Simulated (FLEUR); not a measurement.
# InTe (Fm-3m) in FLEUR: a series of runs

One crystal, InTe, is run at these levels: RPBE; tasks: band structure, equation of state.

All numbers are computed with FLEUR MaX-R8.1 (later development tree); they aren't measurements. Logs are shortened: lines on timing, memory, paths and dates and some standing lists are left out, and cuts for length are marked.

## Step 1: The structure

It takes space group Fm-3m (No. 225, cubic). The conventional cell has a = 6.160 Å, b = 6.160 Å, c = 6.160 Å, α = 90.00°, β = 90.00°, γ = 90.00°. Around Te (site symmetry m-3m) lie 6 In at 3.08 Å. In (site symmetry m-3m) has 6 Te at 3.08 Å as nearest neighbours.

## Step 2: Band structure, RPBE

The input, inp.xml:

```xml
<?xml version="1.0" encoding="UTF-8" standalone="no"?>
<fleurInput fleurInputVersion="0.39">
   <comment>
      InTe                                                                                                
   </comment>
   <calculationSetup>
      <cutoffs Kmax="4.1" Gmax="12.7" GmaxXC="12.7" numbands="0"/>
      <scfLoop itmax="60" minDistance="0.00001" maxIterBroyd="15" imix="Anderson" alpha="0.05" precondParam="0.0" spinf="2.0" sdNocoIR="T"/>
      <coreElectrons ctail="T" frcor="F" kcrel="0" coretail_lmax="0"/>
      <xcFunctional name="Rpbe" relativisticCorrections="F"/>
      <magnetism jspins="1"/>
      <soc l_soc="F" theta="0.0" phi="0.0" spav="F"/>
      <expertModes spex="0" secvar="F"/>
      <geometryOptimization l_f="F" forcealpha="1.0" forcemix="BFGS" epsdisp="0.00001" epsforce="0.00001"/>
      <ldaU l_linMix="F" mixParam="0.05" spinf="1.0"/>
   </calculationSetup>
   <cell>
      <bzIntegration valenceElectrons="43.0" mode="hist" fermiSmearingEnergy="0.00183747">
         <kPointListSelection listName="default-1"/>
         <!-- k-points included here -->
         <xi:include xmlns:xi="http://www.w3.org/2001/XInclude" href="kpts.xml"> </xi:include>
      </bzIntegration>
      <!-- symmetry operations included here -->
      <xi:include xmlns:xi="http://www.w3.org/2001/XInclude" href="sym.xml"> </xi:include>
      <bulkLattice scale="1.0">
         <bravaisMatrix>
            <row-1>    0.0000000000000000     5.8203564637679994     5.8203564637679994</row-1>
[... 34 lines left out ...]
         <lo type="SCLO" l="1" n="4" eDeriv="0"/>
         <lo type="SCLO" l="1" n="4" eDeriv="1"/>
         <lo type="SCLO" l="2" n="4" eDeriv="2"/>
         <lo type="SCLO" l="3" n="4" eDeriv="2"/>
      </species>
   </atomSpecies>
   <atomGroups>
      <atomGroup species="Tellurium (Te)">
         <relPos label="                   1">1.000/2.000 1.000/2.000 1.000/2.000</relPos>
         <force calculate="T" relaxXYZ="TTT"/>
      </atomGroup>
      <atomGroup species="Indium (In)">
         <relPos label="                   2">.0000000000 .0000000000 .0000000000</relPos>
         <force calculate="T" relaxXYZ="TTT"/>
      </atomGroup>
   </atomGroups>
   <output dos="F" band="F" slice="F">
      <checks vchk="F" cdinf="F"/>
      <bandDOS minEnergy="-.5*Htr" maxEnergy="0.5*Htr" sigma="0.015" storeEVData="T"/>
      <vacuumDOS vacdos="F" integ="F" star="F" nstars="0" locx1="0.0" locy1="0.0" locx2="0.0" locy2="0.0" nstm="0" tworkf="0.0"/>
      <unfoldingBand unfoldBand="F" supercellX="1" supercellY="1" supercellZ="1"/>
      <plotting iplot="0" polar="F">
         <plot TwoD="T" vec1="  1.0  0.0  0.0" vec2="  0.0  1.0  0.0" vec3="  0.0  0.0  1.0" zero="  0.0  0.0  0.0" file="plot"/>
      </plotting>
      <chargeDensitySlicing numkpt="0" minEigenval="0.0" maxEigenval="0.0" nnne="0" pallst="F"/>
      <specialOutput eonly="F"/>
      <moessbauerParams electricFieldGradient="T" isomerShift="T" coreHyperfine="T" valenceHyperfine="T"/>
      <magneticCircularDichroism mcd="F" energyLo="-10.0" energyUp="0.0"/>
   </output>
  <!-- We include the file relax.xml here to enable relaxations (see documentation) -->
  <xi:include xmlns:xi="http://www.w3.org/2001/XInclude" href="relax.xml"> <xi:fallback/> </xi:include>
</fleurInput>
```

The input, crystal.txt:

```
InTe
&input cartesian=F /
0.0000000000  3.0800000000  3.0800000000
3.0800000000  0.0000000000  3.0800000000
3.0800000000  3.0800000000  0.0000000000
1.8897261246
1.0 1.0 1.0

2
52 0.5000000000  0.5000000000  0.5000000000
49 0.0000000000  0.0000000000  0.0000000000

&kpt div1=8 div2=8 div3=8 gamma=T /
```

The input, inp.xml (bands):

```
<?xml version="1.0" encoding="UTF-8" standalone="no"?>
<fleurInput fleurInputVersion="0.39">
   <comment>
      InTe                                                                                                
   </comment>
   <calculationSetup>
      <cutoffs Kmax="4.1" Gmax="12.7" GmaxXC="12.7" numbands="0"/>
      <scfLoop itmax="60" minDistance="0.00001" maxIterBroyd="15" imix="Anderson" alpha="0.05" precondParam="0.0" spinf="2.0" sdNocoIR="T"/>
      <coreElectrons ctail="T" frcor="F" kcrel="0" coretail_lmax="0"/>
      <xcFunctional name="Rpbe" relativisticCorrections="F"/>
      <magnetism jspins="1"/>
      <soc l_soc="F" theta="0.0" phi="0.0" spav="F"/>
      <expertModes spex="0" secvar="F"/>
      <geometryOptimization l_f="F" forcealpha="1.0" forcemix="BFGS" epsdisp="0.00001" epsforce="0.00001"/>
      <ldaU l_linMix="F" mixParam="0.05" spinf="1.0"/>
   </calculationSetup>
   <cell>
      <bzIntegration valenceElectrons="43.0" mode="hist" fermiSmearingEnergy="0.00183747">
         <kPointListSelection listName="path-1"/>
         <!-- k-points included here -->
         <xi:include xmlns:xi="http://www.w3.org/2001/XInclude" href="kpts.xml"> </xi:include>
      </bzIntegration>
      <!-- symmetry operations included here -->
      <xi:include xmlns:xi="http://www.w3.org/2001/XInclude" href="sym.xml"> </xi:include>
      <bulkLattice scale="1.0">
         <bravaisMatrix>
[... 33 lines left out ...]
         <energyParameters s="5" p="5" d="4" f="4"/>
         <lo type="SCLO" l="0" n="4" eDeriv="0"/>
         <lo type="SCLO" l="1" n="4" eDeriv="0"/>
         <lo type="SCLO" l="1" n="4" eDeriv="1"/>
         <lo type="SCLO" l="2" n="4" eDeriv="2"/>
         <lo type="SCLO" l="3" n="4" eDeriv="2"/>
      </species>
   </atomSpecies>
   <atomGroups>
      <atomGroup species="Tellurium (Te)">
         <relPos label="                   1">1.000/2.000 1.000/2.000 1.000/2.000</relPos>
         <force calculate="T" relaxXYZ="TTT"/>
      </atomGroup>
      <atomGroup species="Indium (In)">
         <relPos label="                   2">.0000000000 .0000000000 .0000000000</relPos>
         <force calculate="T" relaxXYZ="TTT"/>
      </atomGroup>
   </atomGroups>
   <output dos="F" band="T" slice="F">
      <checks vchk="F" cdinf="F"/>
      <bandDOS minEnergy="-.5*Htr" maxEnergy="0.5*Htr" sigma="0.015" storeEVData="T"/>
      <vacuumDOS vacdos="F" integ="F" star="F" nstars="0" locx1="0.0" locy1="0.0" locx2="0.0" locy2="0.0" nstm="0" tworkf="0.0"/>
      <unfoldingBand unfoldBand="F" supercellX="1" supercellY="1" supercellZ="1"/>
      <plotting iplot="0" polar="F">
         <plot TwoD="T" vec1="  1.0  0.0  0.0" vec2="  0.0  1.0  0.0" vec3="  0.0  0.0  1.0" zero="  0.0  0.0  0.0" file="plot"/>
      </plotting>
      <chargeDensitySlicing numkpt="0" minEigenval="0.0" maxEigenval="0.0" nnne="0" pallst="F"/>
      <specialOutput eonly="F"/>
      <moessbauerParams electricFieldGradient="T" isomerShift="T" coreHyperfine="T" valenceHyperfine="T"/>
      <magneticCircularDichroism mcd="F" energyLo="-10.0" energyUp="0.0"/>
   </output>
  <!-- We include the file relax.xml here to enable relaxations (see documentation) -->
  <xi:include xmlns:xi="http://www.w3.org/2001/XInclude" href="relax.xml"> <xi:fallback/> </xi:include>
</fleurInput>
```

Potentials or basis: all-electron, FLAPW.

Run with:

```bash
$ inpgen -f crystal.txt -profile fastHighL
$ # inp.xml edited to the form shown
$ fleur_MPI
$ fleur_MPI   # second run, on inp.xml (bands)
```

Output:

```text
Welcome to FLEUR        (www.flapw.de)
      MaX-Release 8.1          (www.max-centre.eu)

 ========== k-point set info ==========
 Selected k-point list: default-1
 k-point list type: mesh
 8 x 8 x 8
 Number of k points: 29

 ------------Calculation Setup---------------------------
 Number of MPI-tasks      :            1
 Number of PE/node        :            1
 Number of OMP-threads    :            1
 Most efficient MPI parallelization for:
           1          29
 Additional eigenvalue parallelization possible
 Number of basis functions:          561
 Approximate size of matrices (H+S) per k-point:         0.005 GB
 --------------------------------------------------------
 Iteration:     1   Distance:       4.69121235 me/bohr^3
 Iteration:     2   Distance:       4.38502394 me/bohr^3
 Iteration:     3   Distance:       2.10110711 me/bohr^3
 Iteration:     4   Distance:       0.60557242 me/bohr^3
 Iteration:     5   Distance:       0.52603885 me/bohr^3
 Iteration:     6   Distance:       0.07711484 me/bohr^3
 Iteration:     7   Distance:       0.03631892 me/bohr^3
 Iteration:     8   Distance:       0.01452556 me/bohr^3
 Iteration:     9   Distance:       0.00553646 me/bohr^3
 Iteration:    10   Distance:       0.00325755 me/bohr^3
 Iteration:    11   Distance:       0.00128208 me/bohr^3
 Iteration:    12   Distance:       0.00037622 me/bohr^3
 Iteration:    13   Distance:       0.00018546 me/bohr^3
 Iteration:    14   Distance:       0.00001504 me/bohr^3
 Iteration:    15   Distance:       0.00001507 me/bohr^3
 Iteration:    16   Distance:       0.00001397 me/bohr^3
 Iteration:    17   Distance:       0.00000709 me/bohr^3

 ********************************************************************
 Run finished successfully
 Stop message:
   all done
 ********************************************************************
```

It took 69 s on 1 thread of Arm Neoverse V1, shared host; peak memory 0.07 GiB.

Results:

```
Free energy                                           : -345060.9309 eV
Band gap along the path                               : none (metal or under the smearing width)
Valence electrons inside the program's atomic spheres : Te 20.17; In 19.38 (radii Te 2.66, In 2.66 bohr)
```

Levels at the corners of the path, in eV from the Fermi level:
```tsv
point	band 18	band 19	band 20	band 21	band 22	band 23	band 24	band 25	band 26	band 27
Γ	-12.74	-2.15	-1.84	-1.84	-1.84	5.27	5.27	5.27	5.41	5.41
X	-10.95	-5.41	-4.03	-3.47	-3.47	2.73	6.86	6.86	8.11	10.30
W	-10.96	-5.58	-4.60	-4.60	0.19	2.51	5.25	5.25	8.11	8.11
K	-11.02	-5.83	-4.98	-2.94	-1.52	3.97	4.65	5.78	6.76	9.05
Γ	-12.74	-2.15	-1.84	-1.84	-1.84	5.27	5.27	5.27	5.41	5.41
L	-11.57	-7.10	-1.59	-1.59	1.14	1.84	1.84	2.10	8.76	9.60
U	-11.02	-5.83	-4.98	-2.94	-1.52	3.97	4.65	5.78	6.76	9.05
W	-10.96	-5.58	-4.60	-4.60	0.19	2.51	5.25	5.25	8.11	8.11
L	-11.57	-7.10	-1.59	-1.59	1.14	1.84	1.84	2.10	8.76	9.60
K	-11.02	-5.83	-4.98	-2.94	-1.52	3.97	4.65	5.78	6.76	9.05
U	-11.02	-5.83	-4.98	-2.94	-1.52	3.97	4.65	5.78	6.76	9.05
X	-10.95	-5.41	-4.03	-3.47	-3.47	2.73	6.86	6.86	8.11	10.30
```

Core levels (eV from the Fermi level):
| atom | levels |
| --- | --- |
| 1 Te | 1s1/2 -31604.1, 2s1/2 -4840.9, 2p1/2 -4533.8, 2p3/2 -4259.4, 3s1/2 -959.7, 3p1/2 -833.7, 3p3/2 -782.5, 4s1/2 -159.9, 3d3/2 -560.8, 3d5/2 -550.1 |
| 2 In | 1s1/2 -27734.4, 2s1/2 -4147.9, 2p1/2 -3866.5, 2p3/2 -3655.7, 3s1/2 -783.9, 3p1/2 -670.6, 3p3/2 -632.5, 3d3/2 -432.6, 3d5/2 -424.8 |

Caveat: spin-orbit coupling is left out, which moves the levels of the heavy elements.

## Step 3: Equation of state, RPBE, 27.47 Å³/atom (volume scaled by 0.94)

Changes to inp.xml since step 2:

```diff
@@ -24,3 +24,3 @@
       <xi:include xmlns:xi="http://www.w3.org/2001/XInclude" href="sym.xml"> </xi:include>
-      <bulkLattice scale="1.0">
+      <bulkLattice scale="0.9795861087">
          <bravaisMatrix>
@@ -34,3 +34,3 @@
       <species name="Tellurium (Te)" element="Te" atomicNumber="52">
-         <mtSphere radius="2.66" gridPoints="879" logIncrement="0.015"/>
+         <mtSphere radius="2.61" gridPoints="879" logIncrement="0.015"/>
          <atomicCutoffs lmax="11" lnonsphr="8"/>
@@ -51,3 +51,3 @@
       <species name="Indium (In)" element="In" atomicNumber="49">
-         <mtSphere radius="2.66" gridPoints="879" logIncrement="0.015"/>
+         <mtSphere radius="2.61" gridPoints="879" logIncrement="0.015"/>
          <atomicCutoffs lmax="11" lnonsphr="8"/>
```

Potentials or basis: all-electron, FLAPW.

Run with:

```bash
$ inpgen -f crystal.txt -profile fastHighL
$ # inp.xml edited to the form shown
$ fleur_MPI
```

Run time: 51 s. Hardware: 1 thread of Arm Neoverse V1, shared host; peak memory 0.08 GiB.

Results (log left out):

```yaml
Free_energy: -345060.7863 eV
Band_gap_on_the_k_mesh: none (metal or under the smearing width)
Valence_electrons_inside_the_program's_atomic_spheres: Te 20.06; In 19.34 (radii Te 2.61, In 2.61 bohr)
```

## Step 4: Equation of state, RPBE, 28.05 Å³/atom (volume scaled by 0.96)

Changes to inp.xml since step 3:

```diff
@@ -24,3 +24,3 @@
       <xi:include xmlns:xi="http://www.w3.org/2001/XInclude" href="sym.xml"> </xi:include>
-      <bulkLattice scale="0.9795861087">
+      <bulkLattice scale="0.9864848297">
          <bravaisMatrix>
```

Run with:

```bash
$ inpgen -f crystal.txt -profile fastHighL
$ # inp.xml edited to the form shown
$ fleur_MPI
```

It took 58 s on 1 thread of Arm Neoverse V1, shared host; peak memory 0.08 GiB.

Results (log left out):

- Free energy: -345060.8441 eV
- Band gap on the k mesh: none (metal or under the smearing width)
- Valence electrons inside the program's atomic spheres: Te 20.05; In 19.32 (radii Te 2.61, In 2.61 bohr)

## Step 5: Equation of state, RPBE, 29.22 Å³/atom

Changes to inp.xml since step 4:

```diff
@@ -24,3 +24,3 @@
       <xi:include xmlns:xi="http://www.w3.org/2001/XInclude" href="sym.xml"> </xi:include>
-      <bulkLattice scale="0.9864848297">
+      <bulkLattice scale="1.0000000000">
          <bravaisMatrix>
```

Run with:

```bash
$ inpgen -f crystal.txt -profile fastHighL
$ # inp.xml edited to the form shown
$ fleur_MPI
```

Run time: 61 s. Hardware: 1 thread of Arm Neoverse V1, shared host; peak memory 0.08 GiB.

It converged, with:

- Free energy: -345060.9298 eV
- Band gap on the k mesh: none (metal or under the smearing width)
- Valence electrons inside the program's atomic spheres: Te 20.02; In 19.28 (radii Te 2.61, In 2.61 bohr)

## Step 6: Equation of state, RPBE, 30.39 Å³/atom (volume scaled by 1.04)

Changes to inp.xml since step 5:

```diff
@@ -24,3 +24,3 @@
       <xi:include xmlns:xi="http://www.w3.org/2001/XInclude" href="sym.xml"> </xi:include>
-      <bulkLattice scale="1.0000000000">
+      <bulkLattice scale="1.0131594038">
          <bravaisMatrix>
```

Potentials or basis: all-electron, FLAPW.

Run with:

```bash
$ inpgen -f crystal.txt -profile fastHighL
$ # inp.xml edited to the form shown
$ fleur_MPI
```

Wall time 64 s (1 thread of Arm Neoverse V1, shared host); peak memory 0.08 GiB.

Results (log left out):

* Free energy: -345060.9827 eV
* Band gap on the k mesh: none (metal or under the smearing width)
* Valence electrons inside the program's atomic spheres: Te 20.00; In 19.25 (radii Te 2.61, In 2.61 bohr)

## Step 7: Equation of state, RPBE, 30.97 Å³/atom (volume scaled by 1.06)

Changes to inp.xml since step 6:

```diff
@@ -24,3 +24,3 @@
       <xi:include xmlns:xi="http://www.w3.org/2001/XInclude" href="sym.xml"> </xi:include>
-      <bulkLattice scale="1.0131594038">
+      <bulkLattice scale="1.0196128224">
          <bravaisMatrix>
```

Run with:

```bash
$ inpgen -f crystal.txt -profile fastHighL
$ # inp.xml edited to the form shown
$ fleur_MPI
```

Wall time 62 s (1 thread of Arm Neoverse V1, shared host); peak memory 0.09 GiB.

It converged, with:

| Item | Value |
| --- | --- |
| Free energy | -345060.9988 eV |
| Band gap on the k mesh | none (metal or under the smearing width) |
| Valence electrons inside the program's atomic spheres | Te 19.98; In 19.23 (radii Te 2.61, In 2.61 bohr) |

## Step 8: Equation of state, RPBE

No new run: the results of the series are fitted here.

What came out:

* Equilibrium volume: 32.46 Å³/atom (rough: see the caveat)
* Bulk modulus: 34 GPa (rough)

Energy against volume, from the lowest point:
```
volume (Å³/atom)  energy (meV/atom)
          27.465             106.24
          28.049              77.38
          29.218              34.51
          30.387               8.07
          30.971               0.00
```

Caveat: the minimum lies near or beyond the end of the volumes run.
